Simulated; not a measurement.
**Relaxation of Hf7CrO16**

Level of theory: DFT PBEsol, scalar-relativistic, plane waves, PAW. (420 eV cutoff, 2×2×2 k-mesh, Gaussian smearing of 0.01 eV, collinear spin)

What was changed: Cr on a Hf site (Wyckoff letter a), charge +1, atoms relaxed at the host's cell.

Spin-orbit coupling is left out, which matters for the bands and energies of heavy elements.

In a supercell of 24 atoms the defect feels its periodic images.

Command:

```bash
dft run input.yaml --threads 4 --pin off --max-ram 10240MiB --backend cpu --events-out ev --progress --plain --runs-dir out
```

Input:

```yaml
crystal:
  lattice:
    - [-4.8301248097, 4.8301248097, 0.0]
    - [-4.8301248097, -4.8301248097, 0.0]
    - [4.8301248097, 0.0, 6.4194328281]
  atoms:
    - { symbol: Cr, position: [0.0023362727, 0.9847304717, 0.0015751643], spin: 3.0 }
    - { symbol: Hf, position: [0.2464748602, 0.2426963966, 0.4895472296] }
    - { symbol: Hf, position: [0.5012839813, 0.5020694854, 0.0004951105] }
    - { symbol: Hf, position: [0.7560452554, 0.7535874125, 0.5114548872] }
    - { symbol: Hf, position: [0.6212207113, 0.1249531377, 0.2465815096] }
    - { symbol: Hf, position: [0.8776586363, 0.3687554337, 0.7514968447] }
    - { symbol: Hf, position: [0.1248479105, 0.6178673168, 0.2495003903] }
    - { symbol: Hf, position: [0.3812352087, 0.8788657185, 0.7544230875] }
    - { symbol: O, position: [0.9310189689, 0.114168332, 0.2228067798] }
    - { symbol: O, position: [0.1805484437, 0.3766820194, 0.7475721147] }
    - { symbol: O, position: [0.43473029, 0.6299485482, 0.2563322899] }
    - { symbol: O, position: [0.6959094522, 0.8785672015, 0.7644811641] }
    - { symbol: O, position: [0.5012437946, 0.1974749444, 0.0004959763] }
    - { symbol: O, position: [0.7551696532, 0.4439408588, 0.4986744792] }
    - { symbol: O, position: [0.0048883245, 0.7124198335, 0.00095297] }
    - { symbol: O, position: [0.2473208163, 0.9457821339, 0.5022985429] }
    - { symbol: O, position: [0.5012321672, 0.8055105807, 0.0004886837] }
    - { symbol: O, position: [0.7554268078, 0.0558495984, 0.4997346936] }
    - { symbol: O, position: [-0.0028025803, 0.3048956877, -0.000919709] }
    - { symbol: O, position: [0.2470482758, 0.5565983867, 0.5012157051] }
    - { symbol: O, position: [0.3107065482, 0.1112319433, 0.2400975373] }
    - { symbol: O, position: [0.5677768799, 0.3741143149, 0.74463844] }
    - { symbol: O, position: [0.8219664554, 0.629639207, 0.2534202906] }
    - { symbol: O, position: [0.075605128, 0.8915039038, 0.7779993935] }
  host:
    lattice:
      - [4.8301248097, 0.0, 0.0]
      - [0.0, 4.8301248097, 0.0]
      - [0.0, 0.0, 3.209716414]
    atoms:
      - { symbol: Hf, position: [0.0, 0.0, 0.0] }
      - { symbol: Hf, position: [0.5, 0.5, 0.5] }
      - { symbol: O, position: [0.1949699023, 0.8050300977, 0.5] }
      - { symbol: O, position: [0.3050300977, 0.3050300977, 0.0] }
      - { symbol: O, position: [0.6949699023, 0.6949699023, 0.0] }
      - { symbol: O, position: [0.8050300977, 0.1949699023, 0.5] }
total_charge: 1
basis:
  ecutwfc: 420
  xc_grid: 2
kpoints:
  mp_grid: { grid: [2, 2, 2], shift: [0.0, 0.0, 0.0] }
hamiltonian:
  xc: pbesol
scf:
  occupations: { method: gaussian, width: 0.01 }
output:
  forces: true
  stress: false
  eigenvalues: true
  populations: true
  charged_corrections:
    defect_position: [0.0, 1.0, 0.0]
    epsilon: [[27.3137, 0.0, 0.0], [0.0, 27.3137, 0.0], [0.0, 0.0, 31.2391]]
  write_density: true
  write_potential: true
  elf: true
  volumetric_format: npy
magnetization:
  spin_polarized: true
relax:
  adjacent_minimum: "off"
  f_tol: 0.025
  max_steps: 45
```

F is the free energy.

Steps:

```csv
step,F − F(1) (eV),largest force component (eV/Å)
1,0.0000,1.242
2,-0.1963,0.711
3,-0.2781,0.530
4,-0.3486,0.897
5,-0.3963,0.205
6,-0.4068,0.090
7,-0.4089,0.040
8,-0.4097,0.010
```

Relaxed structure:

```xyz
24
Lattice="-4.8301 4.8301 0.0000 -4.8301 -4.8301 0.0000 4.8301 0.0000 6.4194" Properties=species:S:1:pos:R:3 pbc="T T T"
Cr   -4.6700   -4.6627    0.0041
Hf    0.0209    0.0342    3.1742
Hf   -4.8618   -0.0181    0.0042
Hf   -4.8102    0.0355    3.2538
Hf   -2.4448    2.3914    1.5615
Hf   -2.3249    2.5190    4.7725
Hf   -2.3254   -2.3108    1.6551
Hf   -2.4461   -2.4381    4.8661
O    -3.9558    3.9358    1.4172
O     0.9137   -0.9541    4.7828
O    -3.9165   -0.9536    1.6450
O    -3.9567   -0.8943    5.0104
O    -3.3885    1.4549    0.0044
O    -3.3571    1.4852    3.2048
O    -3.4861   -3.4721    0.0039
O    -3.3580   -3.3443    3.2228
O    -6.3225   -1.4807    0.0040
O    -1.4758    3.3674    3.1735
O    -1.5226   -1.5093    0.0042
O    -1.4756   -1.4632    3.2542
O    -0.9076    0.8858    1.4204
O    -0.9672    0.9272    4.7824
O    -5.7979    0.9271    1.6450
O    -0.9081   -3.9436    5.0070
```

The run converged. The run took 83 s on 4 threads of AMD EPYC 9R45 96-Core Processor (Zen 5), with other jobs on the host, peak memory 1.8 GiB.